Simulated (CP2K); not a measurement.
Crystal: SiO2.

```
Si O
1.0
     5.06052    0.00000    0.00000
    -2.53026    4.38254    0.00000
     0.00000    0.00000    5.54135
Si O
3 6
Direct
  0.50000 0.00000 0.00000
  0.50000 0.50000 0.66667
  0.00000 0.50000 0.33333
  0.20861 0.79139 0.16667
  0.20861 0.41721 0.50000
  0.41721 0.20861 0.83333
  0.79139 0.20861 0.16667
  0.79139 0.58279 0.50000
  0.58279 0.79139 0.83333
```

The cell comes from a database or a generator and needn't be the stable form of this composition.

Base run:

* Program: CP2K 2026.2
* Functional: PBE
* Potentials or basis: GTH_POTENTIALS Si GTH-PBE-q4, O GTH-PBE-q6; DZVP-MOLOPT-SR-GTH basis
* Density cutoff: 9524 eV
* k mesh: 5 × 5 × 4
* Occupations: fermi-dirac, width 0.05 eV
* Spin: no spin polarisation

Its results: band gap on the k mesh 7.07 eV, indirect (least direct gap 7.14 eV); pressure 5.0 GPa; largest force 0.355 eV/Å.

Q: The run is repeated on the same cell with these changes: potentials or basis from GTH_POTENTIALS Si GTH-PBE-q4, O GTH-PBE-q6; DZVP-MOLOPT-SR-GTH basis to GTH_POTENTIALS Si GTH-PBE-q4, O GTH-PBE-q6; TZVP-MOLOPT-GTH basis; basis sets from Si DZVP-MOLOPT-SR-GTH-q4, O DZVP-MOLOPT-SR-GTH-q6 to Si TZVP-MOLOPT-GTH-q4, O TZVP-MOLOPT-GTH-q6. What comes out?

A: Band gap on the k mesh 6.09 eV, indirect (least direct gap 6.29 eV); pressure 4.0 GPa; largest force 0.186 eV/Å.

Caveats: the basis of atomic orbitals isn't converged, which shifts pressures, moduli and gaps.

A k mesh can miss the band edges.

Cost: of two timed runs behind this (PBE band structure; inputs of 9 atoms), the shorter needed 21 s of wall time and the longer 67 s, on 2 MPI ranks of Arm Neoverse V2. Launch command: `OMP_NUM_THREADS=1 mpirun -n 2 cp2k.psmp -i sio2_bands.inp -o sio2_bands.out`. The hosts were shared with other jobs, which can slow a run.
